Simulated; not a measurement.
# LuF3

Method: r²SCAN, scalar-relativistic; no spin polarisation; PAW, 500 eV, Γ-centred 8×8×6 mesh, 0.05 eV Gaussian smearing; PAW files: the program's generated set soft_2.

```
CELL_PARAMETERS angstrom
3.86769 0.00000 0.00000
-1.93384 3.34951 0.00000
0.00000 0.00000 4.26888
ATOMIC_POSITIONS crystal
F 0.33333 0.66667 0.60924
F 0.66667 0.33333 0.39076
F 0.00000 0.00000 0.00000
Lu 0.00000 0.00000 0.50000
```

The chain of runs began from a structure of the Materials Project database, expanded in volume; all values here are this work's own. Such entries can be computed or ordered models and not known phases.

The cell above was scaled in volume, and shape and atoms were relaxed at each volume within its symmetry. Energies are counted from the cell above.

Cell and atoms are those of this level's equilibrium.

```json
{"V (Å³/atom)": "13.27", "ΔE (meV/atom)": "6.6", "P (GPa)": "4.0", "gap on the mesh (eV)": "7.29"}
{"V (Å³/atom)": "13.55", "ΔE (meV/atom)": "1.5", "P (GPa)": "1.9", "gap on the mesh (eV)": "7.29"}
{"V (Å³/atom)": "13.83", "ΔE (meV/atom)": "0.0", "P (GPa)": "-0.1", "gap on the mesh (eV)": "7.28"}
{"V (Å³/atom)": "14.10", "ΔE (meV/atom)": "1.7", "P (GPa)": "-1.9", "gap on the mesh (eV)": "7.27"}
{"V (Å³/atom)": "14.38", "ΔE (meV/atom)": "6.3", "P (GPa)": "-3.5", "gap on the mesh (eV)": "7.26"}
{"V (Å³/atom)": "14.79", "ΔE (meV/atom)": "18.2", "P (GPa)": "-5.6", "gap on the mesh (eV)": "7.22"}
```

Question: What do the points give for the equilibrium volume, the bulk modulus and its pressure derivative (third-order Birch–Murnaghan)?

Answer: V0 = 13.81 Å³/atom, B0 = 94 GPa, B0′ = 3.9.

B0·V0 = 93.7 GPa × 13.81 Å³ = 8.08 eV/atom sets the scale: near the minimum ΔE ≈ ½ B0 V0 x², with x = V/V0 − 1, and a pressure of 0.9 GPa squeezes the volume by about 1 %. At the ends of the curve: x = −3.9 % predicts 6.2 meV/atom and the run gives 6.6; x = +7.1 % predicts 20.3 meV/atom and the run gives 18.2. The curve is steeper than the parabola on the compressed side and flatter on the expanded side: the bulk modulus rises with pressure.

Kohn–Sham gaps of semilocal functionals lie under measured ones, often by a third or more. No spin–orbit coupling, a notable omission for heavy elements.

Wall-clock times with 4 atoms in the input, where recorded: r2SCAN fixed-volume relaxation (5 runs), 13 to 14 s each; r2SCAN single point, 22 s. They ran on 2 threads of Intel Xeon 6975P-C (Granite Rapids). Launch command: `dft run input.yaml --threads 2 --pin off --max-ram 3072MiB --backend cpu --events-out ev --progress --plain --runs-dir out`. The times give a sense of scale, and aren't a controlled comparison. The hosts were shared, and the program was a development build.
